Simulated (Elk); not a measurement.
# Eigenvalues along a path: La3Tl

```
La Tl
1.0
     5.06000    0.00000    0.00000
     0.00000    5.06000    0.00000
     0.00000    0.00000    5.06000
La Tl
3 1
Cartesian
  0.0000 2.5300 2.5300
  2.5300 0.0000 2.5300
  2.5300 2.5300 0.0000
  0.0000 0.0000 0.0000
```

The cell is entry 1522573 of the Crystallography Open Database, unrelaxed.

Level of theory: DFT with LDA, with spin–orbit coupling, in Elk 11.2.3 (with local patches); a Γ-centred 5×5×5 k mesh, Fermi–Dirac smearing of 0.054 eV, R·Kmax = 7.5, lmax = 8, sphere radii La 3.08, Tl 3.08 bohr, no spin polarisation. all-electron APW+lo with Dirac cores.

Elk adds spin–orbit coupling in a second variation, which leaves splittings of heavy p states low (gaps of thallium halides came out 0.2 eV above those of Dirac's equation). Elk's basis wasn't converged run by run.

Path points, in fractions of the reciprocal vectors: Γ (0.000, 0.000, 0.000), X (0.000, 0.500, 0.000), M (0.500, 0.500, 0.000), R (0.500, 0.500, 0.500). The distance column jumps between branches of the path. Levels in eV from the Fermi level; bands 21 to 68, counted from the lowest band of the run. The gap is zero.

```
# k(1/Å) point b21 b22 b23 b24 b25 b26 b27 b28 b29 b30 b31 b32 b33 b34 b35 b36 b37 b38 b39 b40 b41 b42 b43 b44 b45 b46 b47 b48 b49 b50 b51 b52 b53 b54 b55 b56 b57 b58 b59 b60 b61 b62 b63 b64 b65 b66 b67 b68
0.000 Γ -15.90 -15.90 -15.90 -15.90 -15.48 -15.48 -14.99 -14.99 -14.99 -14.99 -12.29 -12.29 -12.29 -12.29 -10.15 -10.15 -10.15 -10.15 -10.15 -10.15 -6.96 -6.96 -2.65 -2.65 -0.84 -0.84 -0.84 -0.84 -0.81 -0.81 -0.80 -0.80 -0.80 -0.80 0.39 0.39 0.93 0.93 0.93 0.93 1.28 1.28 1.61 1.61 1.61 1.61 1.70 1.70
0.103 - -15.90 -15.90 -15.90 -15.90 -15.49 -15.49 -15.02 -15.02 -15.00 -15.00 -12.29 -12.29 -12.29 -12.29 -10.15 -10.15 -10.15 -10.15 -10.15 -10.15 -6.91 -6.91 -2.58 -2.58 -0.91 -0.91 -0.83 -0.83 -0.81 -0.81 -0.79 -0.79 -0.74 -0.74 0.37 0.37 0.84 0.84 0.89 0.89 1.27 1.27 1.60 1.60 1.61 1.61 1.68 1.68
0.207 - -15.91 -15.91 -15.88 -15.88 -15.51 -15.51 -15.09 -15.09 -15.03 -15.03 -12.29 -12.29 -12.29 -12.29 -10.15 -10.15 -10.14 -10.14 -10.14 -10.14 -6.77 -6.77 -2.39 -2.39 -1.18 -1.18 -0.80 -0.80 -0.79 -0.79 -0.71 -0.71 -0.55 -0.55 0.38 0.38 0.71 0.71 0.83 0.83 1.23 1.23 1.55 1.55 1.61 1.61 1.67 1.67
0.310 - -15.90 -15.90 -15.85 -15.85 -15.54 -15.54 -15.21 -15.21 -15.06 -15.06 -12.28 -12.28 -12.28 -12.28 -10.14 -10.14 -10.13 -10.13 -10.12 -10.12 -6.57 -6.57 -2.11 -2.11 -1.60 -1.60 -0.80 -0.80 -0.74 -0.74 -0.63 -0.63 -0.25 -0.25 0.51 0.51 0.71 0.71 0.80 0.80 1.18 1.18 1.46 1.46 1.61 1.61 1.64 1.64
0.414 - -15.86 -15.86 -15.82 -15.82 -15.58 -15.58 -15.35 -15.35 -15.10 -15.10 -12.27 -12.27 -12.26 -12.26 -10.13 -10.13 -10.11 -10.11 -10.11 -10.11 -6.35 -6.35 -2.14 -2.14 -1.66 -1.66 -0.85 -0.85 -0.68 -0.68 -0.58 -0.58 0.12 0.12 0.73 0.73 0.84 0.84 0.86 0.86 1.12 1.12 1.30 1.30 1.58 1.58 1.59 1.59
0.517 - -15.79 -15.79 -15.77 -15.77 -15.63 -15.63 -15.50 -15.50 -15.12 -15.12 -12.27 -12.27 -12.26 -12.26 -10.13 -10.13 -10.10 -10.10 -10.10 -10.10 -6.16 -6.16 -2.46 -2.46 -1.37 -1.37 -0.89 -0.89 -0.64 -0.64 -0.58 -0.58 0.48 0.48 1.00 1.00 1.02 1.02 1.06 1.06 1.08 1.08 1.13 1.13 1.51 1.51 1.51 1.51
0.621 X -15.74 -15.74 -15.71 -15.71 -15.66 -15.66 -15.60 -15.60 -15.13 -15.13 -12.26 -12.26 -12.25 -12.25 -10.12 -10.12 -10.10 -10.10 -10.10 -10.10 -6.08 -6.08 -2.59 -2.59 -1.24 -1.24 -0.90 -0.90 -0.62 -0.62 -0.58 -0.58 0.65 0.65 1.02 1.02 1.05 1.05 1.12 1.12 1.16 1.16 1.23 1.23 1.42 1.42 1.44 1.44
0.724 - -15.79 -15.79 -15.71 -15.71 -15.66 -15.66 -15.55 -15.55 -15.14 -15.14 -12.26 -12.26 -12.25 -12.25 -10.12 -10.12 -10.10 -10.10 -10.10 -10.10 -6.08 -6.08 -2.53 -2.53 -1.19 -1.19 -0.94 -0.94 -0.64 -0.64 -0.57 -0.57 0.61 0.61 0.96 0.96 0.98 0.98 1.05 1.05 1.15 1.15 1.35 1.35 1.47 1.47 1.48 1.48
0.828 - -15.87 -15.87 -15.70 -15.70 -15.66 -15.66 -15.46 -15.46 -15.17 -15.17 -12.26 -12.26 -12.25 -12.25 -10.12 -10.12 -10.10 -10.10 -10.09 -10.09 -6.06 -6.06 -2.34 -2.34 -1.15 -1.15 -0.97 -0.97 -0.79 -0.79 -0.41 -0.41 0.46 0.46 0.74 0.74 0.96 0.96 1.02 1.02 1.15 1.15 1.42 1.42 1.55 1.55 1.56 1.56
0.931 - -15.94 -15.94 -15.70 -15.70 -15.66 -15.66 -15.37 -15.37 -15.21 -15.21 -12.26 -12.26 -12.25 -12.25 -10.11 -10.11 -10.10 -10.10 -10.09 -10.09 -6.03 -6.03 -2.07 -2.07 -1.27 -1.27 -0.97 -0.97 -0.78 -0.78 -0.17 -0.17 0.26 0.26 0.55 0.55 1.00 1.00 1.03 1.03 1.16 1.16 1.45 1.45 1.61 1.61 1.63 1.63
1.035 - -15.99 -15.99 -15.70 -15.70 -15.67 -15.67 -15.30 -15.30 -15.24 -15.24 -12.26 -12.26 -12.25 -12.25 -10.12 -10.12 -10.10 -10.10 -10.08 -10.08 -6.01 -6.01 -1.79 -1.79 -1.38 -1.38 -1.14 -1.14 -0.52 -0.52 0.07 0.07 0.14 0.14 0.42 0.42 0.99 0.99 1.12 1.12 1.15 1.15 1.46 1.46 1.58 1.58 1.60 1.60
1.138 - -16.02 -16.02 -15.70 -15.70 -15.69 -15.69 -15.26 -15.26 -15.25 -15.25 -12.26 -12.26 -12.25 -12.25 -10.12 -10.12 -10.10 -10.10 -10.08 -10.08 -5.99 -5.99 -1.65 -1.65 -1.37 -1.37 -1.24 -1.24 -0.25 -0.25 -0.05 -0.05 0.33 0.33 0.45 0.45 0.98 0.98 1.07 1.07 1.24 1.24 1.46 1.46 1.51 1.51 1.53 1.53
1.242 M -16.02 -16.02 -15.71 -15.71 -15.70 -15.70 -15.26 -15.26 -15.24 -15.24 -12.26 -12.26 -12.25 -12.25 -10.12 -10.12 -10.10 -10.10 -10.08 -10.08 -5.98 -5.98 -1.64 -1.64 -1.34 -1.34 -1.26 -1.26 -0.11 -0.11 -0.08 -0.08 0.26 0.26 0.62 0.62 0.97 0.97 1.00 1.00 1.29 1.29 1.42 1.42 1.49 1.49 1.54 1.54
1.345 - -16.02 -16.02 -15.71 -15.71 -15.68 -15.68 -15.27 -15.27 -15.24 -15.24 -12.26 -12.26 -12.25 -12.25 -10.12 -10.12 -10.10 -10.10 -10.08 -10.08 -5.99 -5.99 -1.65 -1.65 -1.37 -1.37 -1.24 -1.24 -0.28 -0.28 -0.02 -0.02 0.31 0.31 0.47 0.47 0.90 0.90 1.15 1.15 1.25 1.25 1.47 1.47 1.50 1.50 1.53 1.53
1.448 - -16.00 -16.00 -15.75 -15.75 -15.61 -15.61 -15.33 -15.33 -15.21 -15.21 -12.26 -12.26 -12.25 -12.25 -10.12 -10.12 -10.10 -10.10 -10.08 -10.08 -6.02 -6.02 -1.72 -1.72 -1.38 -1.38 -1.16 -1.16 -0.62 -0.62 0.20 0.20 0.24 0.24 0.27 0.27 0.66 0.66 1.23 1.23 1.35 1.35 1.46 1.46 1.55 1.55 1.58 1.58
1.552 - -15.96 -15.96 -15.79 -15.79 -15.52 -15.52 -15.40 -15.40 -15.16 -15.16 -12.27 -12.27 -12.25 -12.25 -10.12 -10.12 -10.10 -10.10 -10.09 -10.09 -6.11 -6.11 -1.80 -1.80 -1.32 -1.32 -1.06 -1.06 -0.98 -0.98 0.02 0.02 0.12 0.12 0.35 0.35 0.58 0.58 1.30 1.30 1.41 1.41 1.49 1.49 1.50 1.50 1.61 1.61
1.655 - -15.93 -15.93 -15.83 -15.83 -15.47 -15.47 -15.40 -15.40 -15.11 -15.11 -12.27 -12.27 -12.26 -12.26 -10.13 -10.13 -10.11 -10.11 -10.10 -10.10 -6.27 -6.27 -1.80 -1.80 -1.40 -1.40 -1.15 -1.15 -0.95 -0.95 -0.23 -0.23 0.02 0.02 0.13 0.13 0.98 0.98 1.14 1.14 1.38 1.38 1.44 1.44 1.49 1.49 1.64 1.64
1.758 - -15.91 -15.91 -15.86 -15.86 -15.51 -15.51 -15.28 -15.28 -15.07 -15.07 -12.28 -12.28 -12.27 -12.27 -10.14 -10.14 -10.12 -10.12 -10.11 -10.11 -6.48 -6.48 -1.96 -1.96 -1.37 -1.37 -1.05 -1.05 -0.89 -0.89 -0.46 -0.46 -0.29 -0.29 0.27 0.27 0.72 0.72 1.13 1.13 1.40 1.40 1.45 1.45 1.52 1.52 1.65 1.65
1.862 - -15.91 -15.91 -15.88 -15.88 -15.51 -15.51 -15.16 -15.16 -15.03 -15.03 -12.29 -12.29 -12.28 -12.28 -10.14 -10.14 -10.14 -10.14 -10.13 -10.13 -6.69 -6.69 -2.26 -2.26 -1.12 -1.12 -0.91 -0.91 -0.85 -0.85 -0.63 -0.63 -0.54 -0.54 0.35 0.35 0.54 0.54 1.04 1.04 1.32 1.32 1.55 1.55 1.58 1.58 1.66 1.66
1.965 - -15.90 -15.90 -15.89 -15.89 -15.50 -15.50 -15.05 -15.05 -15.00 -15.00 -12.29 -12.29 -12.29 -12.29 -10.15 -10.15 -10.15 -10.15 -10.14 -10.14 -6.85 -6.85 -2.50 -2.50 -0.94 -0.94 -0.84 -0.84 -0.80 -0.80 -0.75 -0.75 -0.72 -0.72 0.31 0.31 0.72 0.72 0.95 0.95 1.28 1.28 1.59 1.59 1.60 1.60 1.68 1.68
2.068 - -15.90 -15.90 -15.90 -15.90 -15.48 -15.48 -15.00 -15.00 -14.99 -14.99 -12.29 -12.29 -12.29 -12.29 -10.15 -10.15 -10.15 -10.15 -10.15 -10.15 -6.95 -6.95 -2.63 -2.63 -0.85 -0.85 -0.84 -0.84 -0.81 -0.81 -0.80 -0.80 -0.79 -0.79 0.38 0.38 0.89 0.89 0.93 0.93 1.28 1.28 1.61 1.61 1.61 1.61 1.69 1.69
2.120 Γ -15.90 -15.90 -15.90 -15.90 -15.48 -15.48 -14.99 -14.99 -14.99 -14.99 -12.29 -12.29 -12.29 -12.29 -10.15 -10.15 -10.15 -10.15 -10.15 -10.15 -6.96 -6.96 -2.65 -2.65 -0.84 -0.84 -0.84 -0.84 -0.81 -0.81 -0.80 -0.80 -0.80 -0.80 0.39 0.39 0.93 0.93 0.93 0.93 1.28 1.28 1.61 1.61 1.61 1.61 1.70 1.70
2.171 - -15.90 -15.90 -15.90 -15.90 -15.48 -15.48 -15.00 -15.00 -14.99 -14.99 -12.29 -12.29 -12.29 -12.29 -10.15 -10.15 -10.15 -10.15 -10.15 -10.15 -6.95 -6.95 -2.63 -2.63 -0.85 -0.85 -0.84 -0.84 -0.81 -0.81 -0.80 -0.80 -0.80 -0.80 0.38 0.38 0.89 0.89 0.93 0.93 1.28 1.28 1.61 1.61 1.61 1.61 1.69 1.69
2.273 - -15.90 -15.90 -15.90 -15.90 -15.49 -15.49 -15.06 -15.06 -15.00 -15.00 -12.29 -12.29 -12.29 -12.29 -10.15 -10.15 -10.15 -10.15 -10.14 -10.14 -6.86 -6.86 -2.51 -2.51 -0.94 -0.94 -0.81 -0.81 -0.81 -0.81 -0.74 -0.74 -0.74 -0.74 0.26 0.26 0.77 0.77 0.96 0.96 1.27 1.27 1.60 1.60 1.60 1.60 1.68 1.68
2.376 - -15.91 -15.91 -15.88 -15.88 -15.50 -15.50 -15.16 -15.16 -15.02 -15.02 -12.29 -12.29 -12.28 -12.28 -10.15 -10.15 -10.13 -10.13 -10.13 -10.13 -6.69 -6.69 -2.28 -2.28 -1.17 -1.17 -0.83 -0.83 -0.79 -0.79 -0.60 -0.60 -0.60 -0.60 0.09 0.09 0.84 0.84 1.03 1.03 1.27 1.27 1.57 1.57 1.57 1.57 1.65 1.65
2.478 - -15.94 -15.94 -15.85 -15.85 -15.50 -15.50 -15.28 -15.28 -15.04 -15.04 -12.28 -12.28 -12.27 -12.27 -10.14 -10.14 -10.12 -10.12 -10.11 -10.11 -6.49 -6.49 -2.05 -2.05 -1.46 -1.46 -0.85 -0.85 -0.76 -0.76 -0.41 -0.41 -0.39 -0.39 0.13 0.13 0.98 0.98 1.12 1.12 1.28 1.28 1.51 1.51 1.53 1.53 1.59 1.59
2.581 - -15.98 -15.98 -15.81 -15.81 -15.46 -15.46 -15.41 -15.41 -15.06 -15.06 -12.28 -12.28 -12.26 -12.26 -10.14 -10.14 -10.11 -10.11 -10.10 -10.10 -6.31 -6.31 -2.08 -2.08 -1.41 -1.41 -0.83 -0.83 -0.72 -0.72 -0.20 -0.20 -0.16 -0.16 0.34 0.34 1.06 1.06 1.13 1.13 1.32 1.32 1.43 1.43 1.45 1.45 1.53 1.53
2.683 - -16.03 -16.03 -15.76 -15.76 -15.50 -15.50 -15.38 -15.38 -15.07 -15.07 -12.27 -12.27 -12.25 -12.25 -10.13 -10.13 -10.11 -10.11 -10.09 -10.09 -6.22 -6.22 -2.15 -2.15 -1.15 -1.15 -0.77 -0.77 -0.66 -0.66 0.01 0.01 0.07 0.07 0.64 0.64 0.91 0.91 0.92 0.92 1.41 1.41 1.46 1.46 1.46 1.46 1.48 1.48
2.785 - -16.03 -16.03 -15.69 -15.69 -15.55 -15.55 -15.28 -15.28 -15.06 -15.06 -12.27 -12.27 -12.26 -12.26 -10.13 -10.13 -10.11 -10.11 -10.09 -10.09 -6.23 -6.23 -2.02 -2.02 -0.89 -0.89 -0.68 -0.68 -0.62 -0.62 0.09 0.09 0.19 0.19 0.74 0.74 0.75 0.75 0.91 0.91 1.41 1.41 1.52 1.52 1.53 1.53 1.55 1.55
2.888 - -16.01 -16.01 -15.63 -15.63 -15.56 -15.56 -15.18 -15.18 -15.05 -15.05 -12.27 -12.27 -12.26 -12.26 -10.13 -10.13 -10.11 -10.11 -10.10 -10.10 -6.33 -6.33 -1.72 -1.72 -0.76 -0.76 -0.69 -0.69 -0.54 -0.54 0.01 0.01 0.18 0.18 0.82 0.82 0.84 0.84 1.05 1.05 1.37 1.37 1.51 1.51 1.57 1.57 1.58 1.58
2.990 - -15.99 -15.99 -15.58 -15.58 -15.56 -15.56 -15.08 -15.08 -15.02 -15.02 -12.28 -12.28 -12.27 -12.27 -10.14 -10.14 -10.11 -10.11 -10.10 -10.10 -6.45 -6.45 -1.39 -1.39 -0.88 -0.88 -0.87 -0.87 -0.30 -0.30 0.07 0.07 0.26 0.26 1.00 1.00 1.01 1.01 1.10 1.10 1.36 1.36 1.41 1.41 1.57 1.57 1.60 1.60
3.093 - -15.98 -15.98 -15.55 -15.55 -15.55 -15.55 -15.01 -15.01 -15.00 -15.00 -12.28 -12.28 -12.28 -12.28 -10.15 -10.15 -10.11 -10.11 -10.11 -10.11 -6.54 -6.54 -1.17 -1.17 -1.04 -1.04 -1.02 -1.02 -0.09 -0.09 0.29 0.29 0.37 0.37 1.12 1.12 1.17 1.17 1.18 1.18 1.33 1.33 1.37 1.37 1.48 1.48 1.52 1.52
3.195 R -15.98 -15.98 -15.54 -15.54 -15.54 -15.54 -14.99 -14.99 -14.99 -14.99 -12.28 -12.28 -12.28 -12.28 -10.15 -10.15 -10.11 -10.11 -10.11 -10.11 -6.58 -6.58 -1.10 -1.10 -1.10 -1.10 -1.07 -1.07 -0.01 -0.01 0.43 0.43 0.43 0.43 1.13 1.13 1.27 1.27 1.27 1.27 1.34 1.34 1.38 1.38 1.39 1.39 1.39 1.39
3.298 - -15.98 -15.98 -15.55 -15.55 -15.55 -15.55 -15.01 -15.01 -15.00 -15.00 -12.28 -12.28 -12.28 -12.28 -10.15 -10.15 -10.11 -10.11 -10.11 -10.11 -6.54 -6.54 -1.14 -1.14 -1.09 -1.09 -1.00 -1.00 -0.09 -0.09 0.29 0.29 0.36 0.36 1.12 1.12 1.18 1.18 1.18 1.18 1.33 1.33 1.37 1.37 1.48 1.48 1.52 1.52
3.402 - -15.99 -15.99 -15.58 -15.58 -15.56 -15.56 -15.08 -15.08 -15.03 -15.03 -12.28 -12.28 -12.27 -12.27 -10.14 -10.14 -10.11 -10.11 -10.10 -10.10 -6.45 -6.45 -1.25 -1.25 -1.15 -1.15 -0.73 -0.73 -0.25 -0.25 0.02 0.02 0.22 0.22 1.00 1.00 1.03 1.03 1.11 1.11 1.34 1.34 1.40 1.40 1.56 1.56 1.60 1.60
3.505 - -16.00 -16.00 -15.62 -15.62 -15.58 -15.58 -15.16 -15.16 -15.08 -15.08 -12.27 -12.27 -12.26 -12.26 -10.13 -10.13 -10.11 -10.11 -10.10 -10.10 -6.32 -6.32 -1.45 -1.45 -1.31 -1.31 -0.41 -0.41 -0.35 -0.35 -0.15 -0.15 0.06 0.06 0.80 0.80 0.89 0.89 1.08 1.08 1.31 1.31 1.50 1.50 1.57 1.57 1.60 1.60
3.608 - -16.03 -16.03 -15.65 -15.65 -15.60 -15.60 -15.24 -15.24 -15.12 -15.12 -12.27 -12.27 -12.26 -12.26 -10.12 -10.12 -10.11 -10.11 -10.09 -10.09 -6.19 -6.19 -1.68 -1.68 -1.47 -1.47 -0.66 -0.66 -0.15 -0.15 0.01 0.01 0.10 0.10 0.63 0.63 0.66 0.66 0.90 0.90 1.27 1.27 1.57 1.57 1.59 1.59 1.60 1.60
3.712 - -16.01 -16.01 -15.67 -15.67 -15.63 -15.63 -15.33 -15.33 -15.16 -15.16 -12.26 -12.26 -12.25 -12.25 -10.12 -10.12 -10.11 -10.11 -10.09 -10.09 -6.11 -6.11 -1.95 -1.95 -1.51 -1.51 -0.86 -0.86 -0.31 -0.31 0.22 0.22 0.27 0.27 0.48 0.48 0.55 0.55 0.82 0.82 1.22 1.22 1.56 1.56 1.61 1.61 1.63 1.63
3.815 - -15.93 -15.93 -15.68 -15.68 -15.65 -15.65 -15.42 -15.42 -15.17 -15.17 -12.26 -12.26 -12.25 -12.25 -10.12 -10.12 -10.10 -10.10 -10.09 -10.09 -6.07 -6.07 -2.22 -2.22 -1.36 -1.36 -0.99 -0.99 -0.49 -0.49 -0.20 -0.20 0.53 0.53 0.55 0.55 0.80 0.80 0.84 0.84 1.16 1.16 1.52 1.52 1.55 1.55 1.57 1.57
3.918 - -15.84 -15.84 -15.70 -15.70 -15.66 -15.66 -15.50 -15.50 -15.15 -15.15 -12.26 -12.26 -12.25 -12.25 -10.12 -10.12 -10.10 -10.10 -10.10 -10.10 -6.07 -6.07 -2.45 -2.45 -1.18 -1.18 -1.03 -1.03 -0.60 -0.60 -0.49 -0.49 0.59 0.59 0.81 0.81 0.93 0.93 1.02 1.02 1.11 1.11 1.45 1.45 1.49 1.49 1.51 1.51
4.022 - -15.76 -15.76 -15.71 -15.71 -15.66 -15.66 -15.58 -15.58 -15.14 -15.14 -12.26 -12.26 -12.25 -12.25 -10.12 -10.12 -10.10 -10.10 -10.10 -10.10 -6.08 -6.08 -2.58 -2.58 -1.23 -1.23 -0.91 -0.91 -0.61 -0.61 -0.59 -0.59 0.64 0.64 1.00 1.00 1.05 1.05 1.08 1.08 1.13 1.13 1.29 1.29 1.43 1.43 1.45 1.45
4.073 X -15.74 -15.74 -15.71 -15.71 -15.66 -15.66 -15.60 -15.60 -15.13 -15.13 -12.26 -12.26 -12.25 -12.25 -10.12 -10.12 -10.10 -10.10 -10.10 -10.10 -6.08 -6.08 -2.59 -2.59 -1.24 -1.24 -0.90 -0.90 -0.62 -0.62 -0.58 -0.58 0.65 0.65 1.02 1.02 1.05 1.05 1.12 1.12 1.16 1.16 1.23 1.23 1.42 1.42 1.44 1.44
4.951 R -15.98 -15.98 -15.54 -15.54 -15.54 -15.54 -14.99 -14.99 -14.99 -14.99 -12.28 -12.28 -12.28 -12.28 -10.15 -10.15 -10.11 -10.11 -10.11 -10.11 -6.58 -6.58 -1.10 -1.10 -1.10 -1.10 -1.07 -1.07 -0.01 -0.01 0.43 0.43 0.43 0.43 1.13 1.13 1.27 1.27 1.27 1.27 1.34 1.34 1.38 1.38 1.39 1.39 1.39 1.39
5.047 - -15.98 -15.98 -15.55 -15.55 -15.55 -15.55 -15.01 -15.01 -15.01 -15.01 -12.28 -12.28 -12.28 -12.28 -10.15 -10.15 -10.11 -10.11 -10.11 -10.11 -6.55 -6.55 -1.11 -1.11 -1.09 -1.09 -1.04 -1.04 -0.07 -0.07 0.32 0.32 0.36 0.36 1.11 1.11 1.20 1.20 1.20 1.20 1.31 1.31 1.36 1.36 1.47 1.47 1.51 1.51
5.142 - -15.99 -15.99 -15.58 -15.58 -15.56 -15.56 -15.05 -15.05 -15.04 -15.04 -12.28 -12.28 -12.27 -12.27 -10.14 -10.14 -10.11 -10.11 -10.11 -10.11 -6.46 -6.46 -1.14 -1.14 -1.09 -1.09 -0.90 -0.90 -0.26 -0.26 0.09 0.09 0.19 0.19 1.06 1.06 1.09 1.09 1.10 1.10 1.33 1.33 1.35 1.35 1.57 1.57 1.59 1.59
5.238 - -16.00 -16.00 -15.61 -15.61 -15.58 -15.58 -15.11 -15.11 -15.10 -15.10 -12.27 -12.27 -12.26 -12.26 -10.13 -10.13 -10.10 -10.10 -10.10 -10.10 -6.34 -6.34 -1.22 -1.22 -1.13 -1.13 -0.67 -0.67 -0.56 -0.56 -0.07 -0.07 0.04 0.04 0.97 0.97 1.01 1.01 1.03 1.03 1.31 1.31 1.38 1.38 1.59 1.59 1.59 1.59
5.333 - -16.01 -16.01 -15.65 -15.65 -15.61 -15.61 -15.17 -15.17 -15.16 -15.16 -12.27 -12.27 -12.26 -12.26 -10.13 -10.13 -10.10 -10.10 -10.09 -10.09 -6.20 -6.20 -1.36 -1.36 -1.20 -1.20 -0.89 -0.89 -0.39 -0.39 -0.13 -0.13 -0.04 -0.04 0.86 0.86 0.97 0.97 1.00 1.00 1.30 1.30 1.42 1.42 1.57 1.57 1.57 1.57
5.429 - -16.02 -16.02 -15.69 -15.69 -15.66 -15.66 -15.23 -15.23 -15.21 -15.21 -12.26 -12.26 -12.25 -12.25 -10.12 -10.12 -10.10 -10.10 -10.08 -10.08 -6.07 -6.07 -1.52 -1.52 -1.28 -1.28 -1.13 -1.13 -0.12 -0.12 -0.09 -0.09 -0.05 -0.05 0.75 0.75 0.96 0.96 0.99 0.99 1.30 1.30 1.46 1.46 1.52 1.52 1.56 1.56
5.524 - -16.02 -16.02 -15.70 -15.70 -15.69 -15.69 -15.26 -15.26 -15.24 -15.24 -12.26 -12.26 -12.25 -12.25 -10.12 -10.12 -10.10 -10.10 -10.08 -10.08 -5.99 -5.99 -1.63 -1.63 -1.33 -1.33 -1.25 -1.25 -0.11 -0.11 -0.08 -0.08 0.21 0.21 0.65 0.65 0.97 0.97 1.00 1.00 1.29 1.29 1.44 1.44 1.48 1.48 1.54 1.54
5.572 M -16.02 -16.02 -15.71 -15.71 -15.70 -15.70 -15.26 -15.26 -15.24 -15.24 -12.26 -12.26 -12.25 -12.25 -10.12 -10.12 -10.10 -10.10 -10.08 -10.08 -5.98 -5.98 -1.64 -1.64 -1.34 -1.34 -1.26 -1.26 -0.11 -0.11 -0.08 -0.08 0.26 0.26 0.62 0.62 0.97 0.97 1.00 1.00 1.29 1.29 1.42 1.42 1.49 1.49 1.54 1.54
```

The Elk run behind this (4 atoms in its input) took 3.4 min of wall time on one thread of Arm Neoverse N1. Launch command: `OMP_NUM_THREADS=1 elk`. The host was shared with other jobs, which can slow a run.
